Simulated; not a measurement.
**Calculated ¹⁷O NMR of the central transition for WO3**

Cell: a computed structure from the Materials Project (it need not be an observed phase), taken as it stands.

Space group P-42_1m (No. 113); a = 7.5891, c = 3.8859 Å.

```
site  Wyckoff  site symmetry       x       y       z
   W       4e            ..m  0.7326  0.2326  0.0551
  O5       4e            ..m  0.7453  0.2453  0.5110
  O9       8f              1  0.2508  0.0051  0.0048
```

One atom of each set is listed.

Computed with an electronic-structure code: DFT, PBE, plane waves and PAW, scalar-relativistic, 420 eV cutoff, Γ-centred 3×3×5 k-points, Fermi–Dirac smearing 0.02 eV.

¹⁷O has I = 5/2 and Q = -25.58 mb (Pyykkö 2018); at 11.7 T its Larmor frequency is ν₀ = 67.6 MHz. Only the quadrupole interaction is simulated: positions count from each site's isotropic chemical shift, and J coupling is left out, as are shift anisotropy and dipolar coupling, which fast spinning averages.

Q: What does the ¹⁷O spectrum (fast magic-angle spinning) show for each site?

A: 

| site | first shell | C_Q (MHz) | η | P_Q (MHz) | δ_QIS (ppm) | breadth (kHz) |
| --- | --- | --- | --- | --- | --- | --- |
| O5 | 2 W at 1.78–2.12 Å, angle 172° | -1.72 | 0.22 | 1.73 | -3.95 | 0.606 |
| O9 | 2 W at 1.82–2.01 Å, angle 180° | -2.70 | 0.16 | 2.71 | -9.66 | 1.46 |

δ_QIS = −(ν_Q²/30ν₀²)[I(I+1) − 3/4](1 + η²/3) × 10⁶ ppm with ν_Q = 3|C_Q|/[2I(2I−1)]; it falls as 1/B₀² in ppm, and the breadth as 1/B₀ in kHz.

At O5 V_zz points along the line of its two bonds (within 9°).

Without spin–orbit coupling the gradients at and beside W can be off by some per cent, at some sites by more.

Hardware: 1 thread of Arm Neoverse V2 (aarch64; 8 cores open to the job, memory cap 2.5 GiB, no GPU), a shared host with a load of 0.6 a core. Wall time 21 s, CPU time 21 s, peak memory 0.48 GiB.
